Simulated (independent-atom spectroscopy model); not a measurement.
# PdSeO₃: X-ray fluorescence

Material: PdSeO₃, density 5.12 g/cm³ (from a cell in the Crystallography Open Database). Simulated primary fluorescence of a thick homogeneous sample (Sherman equation, xraylib cascade cross sections); no secondary enhancement or detector response. Only a fixed set of main lines is modelled (Kα, Kβ; from Sc Lℓ, Lη, Lα, Lβ1-4,6,15, Lγ1-3; from Gd Mα and Mβ, which are rough), and Siegbahn partners within 80 eV are merged at their weighted mean. Lines under 1 keV or 0.3 % are left out.

Input settings:

```yaml
task: "xrf"
elements: ["Pd", "Se", "O"]
counts: [1, 1, 3]
density: 5.12   # g/cm^3
photon_energy: 20.216   # keV
incidence_angle: 45   # deg
take_off_angle: 45   # deg
```

Conditions: 20.216 keV photons, incidence 45°, take-off 45° from the surface.

```
energy (keV)  assignment  relative intensity  depth (μm)
      11.208    Se Kα1,2               100.0          19
      12.494    Se Kβ1,3                18.1          23
      12.652      Se Kβ2                 1.0          23
```

The depth is the 1/e sampling depth of each line in this geometry.

No peak is listed for Pd, O: its lines are not excited, lie outside the range or fall under the cut.
